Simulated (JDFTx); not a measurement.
Crystal: ScAs.

```
As Sc
1.0
     0.00000    2.73200    2.73200
     2.73200    0.00000    2.73200
     2.73200    2.73200    0.00000
As Sc
1 1
Direct
  0.50000 0.50000 0.50000
  0.00000 0.00000 0.00000
```

```yaml
Program: JDFTx 1.7.0 (patched build)
Task: single point
Functional: PBE
Potentials_or_basis: PseudoDojo-SR-PBE-0.5-standard
Cutoff: 1143 eV
Density_cutoff: 4572 eV
k_mesh: 8 × 8 × 8
Occupations: fermi-dirac, width 0.05 eV
Spin: no spin polarisation
```

On this cell: pressure 1.0 GPa; largest force zero by symmetry; band gap on the k mesh none (metal or under the smearing width).

The same run follows on a disturbed copy (atoms moved at random, drawn with an rms of 0.05 Å):

```
As Sc
1.0
     0.00000    2.73200    2.73200
     2.73200    0.00000    2.73200
     2.73200    2.73200    0.00000
As Sc
1 1
Direct
  0.48742 0.50239 0.50138
  0.01640 0.99181 0.99242
```

Q: What does the disturbed cell give?

A: The energy (extrapolated to zero smearing) moves by +12.2 meV/atom; pressure 1.3 GPa; largest force 0.538 eV/Å; band gap on the k mesh none (metal or under the smearing width).

Forces on the atoms (eV/Å):
```
As  -0.315  0.322  0.295
Sc   0.310 -0.317 -0.292
```

Stress tensor (GPa, compression positive):
```
 1.33  0.15  0.14
 0.15  1.35 -0.14
 0.14 -0.14  1.29
```

Caveats: forces may be off by hundredths of an eV/Å (some runs).

Timing: of two timed runs behind this (PBE single point; inputs of 2 atoms), the shorter took 2 min of wall time and the longer 19 min, on one thread of Arm Neoverse V1. Launch command: `jdftx -c 1 -i ScAs.in -o ScAs.out`. The hosts were shared with other jobs.
